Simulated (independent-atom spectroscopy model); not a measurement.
# In₂Te₃: calculated X-ray and electron spectroscopy data

Density 6.345 g/cm³ (from a DFT-relaxed cell); formula mass 612 g/mol; mass fractions In 37.5 %, Te 62.5 %.

**Photon attenuation.** Mixture-rule values, computed from tabulated elemental coefficients (Elam et al. 2002): photoabsorption, coherent and incoherent scattering.

```tsv
hν (keV)	μ/ρ (cm²/g)	half-value layer (mm)	photo (%)	coherent (%)	incoherent (%)
5	868.5	0.00126	99.5	0.5	0.0
9.99	143.8	0.00760	98.1	1.8	0.0
10	143.4	0.00762	98.1	1.9	0.0
50	11.02	0.0991	96.1	2.9	1.0
59.54	6.906	0.158	94.9	3.5	1.6
117	1.153	0.948	84.1	6.6	9.3
122.1	1.035	1.06	82.9	6.8	10.3
150	0.6262	1.74	75.8	7.7	16.5
335	0.1425	7.67	34.4	7.6	58.0
661.7	0.07506	14.6	11.6	3.8	84.6
```

**Photoelectron survey.** Simulated survey. Each area is atoms × Dirac-Hartree-Slater cross section × dipole angular factor (unpolarised light) × TPP-2M mean free path, with flat transmission and tabulated elemental binding energies, so there are no chemical shifts. The TPP-2M gap parameter is set to 0, which shortens the paths if the solid is an insulator. At this photon energy non-dipole terms are ignored and TPP-2M is extrapolated. Listed are full shells bound by more than 14 eV, with kinetic energy above 150 eV and area above 1 % of the strongest (a doublet is listed only if both partners pass the cuts on binding and kinetic energy, and then whole if its stronger partner passes 1 %); Auger lines and the 2s levels of N, O and F are left out, and shallow levels are bands in real solids.

Conditions: photon energy 2984.3 eV, 54.7° between source and analyser.

Peaks as binding energy (eV) (assignment, relative intensity): 16.9 (In 4d5/2, 5.5), 17.7 (In 4d3/2, 3.9), 40.4 (Te 4d5/2, 14.0), 41.9 (Te 4d3/2, 9.9), 73.5 (In 4p, 18.3), 103.3 (Te 4p, 35.7), 122.9 (In 4s, 6.5), 169.4 (Te 4s, 11.8), 443.9 (In 3d5/2, 42.8), 451.4 (In 3d3/2, 30.0), 573.0 (Te 3d5/2, 87.5), 583.4 (Te 3d3/2, 61.4), 665.3 (In 3p3/2, 58.2), 703.2 (In 3p1/2, 30.4), 820.8 (Te 3p3/2, 100.0), 827.2 (In 3s, 24.7), 870.8 (Te 3p1/2, 51.4), 1006.0 (Te 3s, 39.4).

**Electron mean free paths.** Calculated: TPP-2M for λ, Dirac partial waves of free atoms for elastic scattering, and the effective attenuation length L = λ(1 − 0.738 ω), ω being the single-scattering albedo. The TPP-2M gap parameter is set to 0, which shortens the paths if the solid is an insulator. Both formulas are extrapolated above 2 keV.

TPP-2M valence count per formula unit: 24; free-electron plasmon energy 14.4 eV.

```
energy (eV)  inelastic λ (nm)  elastic (nm)  transport (nm)  albedo  attenuation length (nm)
        114             0.591         0.621            1.24   0.323                    0.450
       1000              2.32          1.19            5.64   0.291                     1.82
       1200              2.66          1.30            6.98   0.276                     2.12
       2000              3.98          1.68            13.0   0.234                     3.29
       3000              5.51          2.09            22.3   0.198                     4.71
       8000              12.4          3.71            91.8   0.119                     11.3
       9740              14.7          4.18             123   0.107                     13.5
      10000              15.0          4.25             128   0.105                     13.8
```

**Electron-excited X-ray lines.** Calculated thin-foil intensities (RBEB ionisation, xraylib yields and rates) for an ideal detector. Only a fixed set of main lines is modelled (Kα, Kβ; from Sc Lℓ, Lη, Lα, Lβ1-4,6,15, Lγ1-3; from Gd Mα and Mβ, which are rough), and Siegbahn partners within 80 eV are merged at their weighted mean. Lines under 0.5 % are left out.

Conditions: 200 keV beam, spectrum up to 10 keV.

```
energy (keV)  assignment  relative intensity
       2.905       In Lℓ                 2.8
       3.112       In Lη                0.84
       3.286    In Lα1,2                73.9
       3.335       Te Lℓ                 3.8
       3.487      In Lβ1                28.9
       3.559    In Lβ3,4                 7.5
       3.606       Te Lη                 1.3
       3.608      In Lβ6                0.55
       3.714   In Lβ2,15                 8.1
       3.768    Te Lα1,2               100.0
       3.922      In Lγ1                 3.2
       4.029      Te Lβ1                45.1
       4.101    Te Lβ3,4                18.5
       4.160    In Lγ2,3                 1.4
       4.173      Te Lβ6                0.79
       4.302   Te Lβ2,15                13.3
       4.572      Te Lγ1                 6.1
       4.829    Te Lγ2,3                 3.9
```
